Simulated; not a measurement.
Method: DFT PBE, scalar-relativistic, plane waves, PAW. Cutoff 420 eV, Γ-centred meshes of about 0.25 Å⁻¹ or finer for metals and 0.3 Å⁻¹ for insulators (2π included), Gaussian smearing. No spin polarisation.

All energies are static (0 K, no zero-point motion).

Two relaxed structures of GePt:

A.

```cif
data_structure
_symmetry_space_group_name_H-M 'Pnma'
_symmetry_Int_Tables_number 62
_cell_length_a 5.8183
_cell_length_b 3.7525
_cell_length_c 6.1848
_cell_angle_alpha 90.000
_cell_angle_beta 90.000
_cell_angle_gamma 90.000
_cell_volume 135.03
loop_
_atom_site_label
_atom_site_type_symbol
_atom_site_symmetry_multiplicity
_atom_site_Wyckoff_symbol
_atom_site_fract_x
_atom_site_fract_y
_atom_site_fract_z
_atom_site_occupancy
Ge1 Ge 4 c 0.18674 0.25000 0.58812 1
Pt1 Pt 4 c 0.49771 0.25000 0.30731 1
```

B.

```cif
data_structure
_symmetry_space_group_name_H-M 'P2_13'
_symmetry_Int_Tables_number 198
_cell_length_a 5.1229
_cell_length_b 5.1229
_cell_length_c 5.1229
_cell_angle_alpha 90.000
_cell_angle_beta 90.000
_cell_angle_gamma 90.000
_cell_volume 134.45
loop_
_atom_site_label
_atom_site_type_symbol
_atom_site_symmetry_multiplicity
_atom_site_Wyckoff_symbol
_atom_site_fract_x
_atom_site_fract_y
_atom_site_fract_z
_atom_site_occupancy
Ge1 Ge 4 a 0.81516 0.81516 0.81516 1
Pt1 Pt 4 a 0.19384 0.19384 0.19384 1
```

Question: Which form is favoured at zero pressure, and by what margin per atom?

Answer: A is lower, by 167 meV/atom. A has the MnP type, space group Pnma (No. 62), 16.9 Å³/atom and no gap on its mesh; B has space group P2_13 (No. 198), 16.8 Å³/atom and no gap. Counting Ge atoms around Pt (those within 1.25 times the shortest such distance or 1.15 times the sum of covalent radii), A and B both have Pt 6. Both come from trial cells of a structure search. A has the structure into which a cell as deposited in COD relaxes.

Spin–orbit coupling, which can matter for Pt, is left out. With atoms moved at random, A came back. B had no clear such test and can be a saddle point.

Wall times, where recorded: PBE cell relaxation (3 runs, 8 atoms), 31 to 74 s each on one thread; PBE phonon run, 3.3 min on 3 threads. They ran on AMD EPYC 9R45 (Zen 5). Launch command of the longest: `dft run input.yaml --threads 3 --pin off --max-ram 7680MiB --backend cpu --events-out ev --progress --plain --runs-dir out`. This isn't a like-for-like benchmark. The hosts were shared with other jobs. The program was a development build.
